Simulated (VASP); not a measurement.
Set up this calculation in VASP 6.6.1, as the native input.

- Task: single point
- Functional: PBE
- Potentials or basis: VASP PAW PBE potentials, release 64 (In_d, Ga_d, As)
- Cutoff: 520 eV
- k mesh: 6 × 6 × 6
- Occupations: gaussian, width 0.02 eV
- Spin: no spin polarisation
- Dipole correction: no
- Further INCAR settings: ALGO = Fast; EDIFF = 1e-07; NBANDS = 26

The structure of InGaAs2 lies in POSCAR:

```
InGaAs2
1.0
    4.2481119580      0.0845000240      0.0654875186
    0.0845000240      4.2481119580     -0.0654875186
    0.0924132940     -0.0924132940      5.9143315730
In Ga As
1 1 2
Direct
   -0.0033600064     -0.0033600064      0.5000000000
    0.5135639627      0.5135639627      0.0000000000
    0.4866217627      0.0031742810      0.7492490478
    0.0031742810      0.4866217627      0.2507509522
```

The cell comes from a database or a generator and needn't be the stable form of this composition.

The cell isn't the ideal one: strained and moved within a subgroup.

These files were run (other wordings do the same):

INCAR

```
PREC = Accurate
ENCUT = 520
EDIFF = 1E-7
ISMEAR = 0
SIGMA = 0.02
LREAL = F
LASPH = T
NELM = 100
ALGO = Fast
ISIF = 2
LWAVE = F
LCHARG = F
GGA = PE
NBANDS = 26
```

KPOINTS

```
Automatic mesh
0
Gamma
  6 6 6
```

Potentials or basis: VASP PAW PBE potentials, release 64 (In_d, Ga_d, As).

Command:

```console
$ cat potpaw_PBE.64/In_d/POTCAR potpaw_PBE.64/Ga_d/POTCAR potpaw_PBE.64/As/POTCAR > POTCAR
$ mpirun -np 1 vasp_std > vasp.out
```

Results of the run:

| Quantity | Value |
| --- | --- |
| Pressure | 0.6 GPa |
| Largest force | 1.268 eV/Å |
| Band gap on the k mesh | 0.29 eV, indirect (least direct gap 0.40 eV) |

Caveat: spin-orbit coupling is left out, which moves the levels of the heavy elements; forces of over 1 eV/Å show positions far from the minimum, so gaps and moduli don't describe the material at rest.

It took 3.2 min on 1 thread of AMD EPYC 9R45 96-Core Processor (Zen 5), with other jobs on the host, peak memory 0.32 GiB.
